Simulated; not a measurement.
Vibrational response of TaMoW

These are results of an electronic-structure code, DFT PBE, scalar-relativistic, plane waves, PAW, not measurements. Plane waves to 420 eV; Γ-centred k mesh 18×18×18; Fermi-Dirac smearing of 0.15 eV. No spin polarisation. Phonons by linear response, acoustic sum rule imposed.

The cell, relaxed at this level:
```yaml
crystal:
  lattice:
    - [0.00000, 2.29464, 6.77309]
    - [1.60481, 0.00000, 6.77309]
    - [1.60481, 2.29464, 0.00000]
  atoms:
    - { symbol: Ta, position: [0.66627, 0.66627, 0.33373] }
    - { symbol: Mo, position: [0.99761, 0.99761, 0.00239] }
    - { symbol: W, position: [0.33612, 0.33612, 0.66388] }
```

It was relaxed at this level from a Materials Project cell. In a metal, frequencies depend on the k mesh and the smearing, soft modes most. Spin–orbit coupling is left out, which matters for heavy elements.

Question: Is this structure stable against zone-centre distortions?

Answer: Yes, at Γ: no optical mode is imaginary. Strains and other wave vectors aren't tested by this run.

Question: List the optical modes at Γ (i marks imaginary ones).

Answer:
```
frequency (cm⁻¹)  degeneracy
             118           1
             119           1
             147           1
             160           1
             174           1
             220           1
```

A run of the PBE phonon calculation behind this needed 33 min of wall time on 4 threads of Arm Neoverse V2, with a peak memory of 7.7 GiB. The command was `dft run input.yaml --threads 4 --pin off --max-ram 8192MiB --backend cpu --events-out ev --progress --plain --runs-dir out`. The host was shared, and the program was a development build.
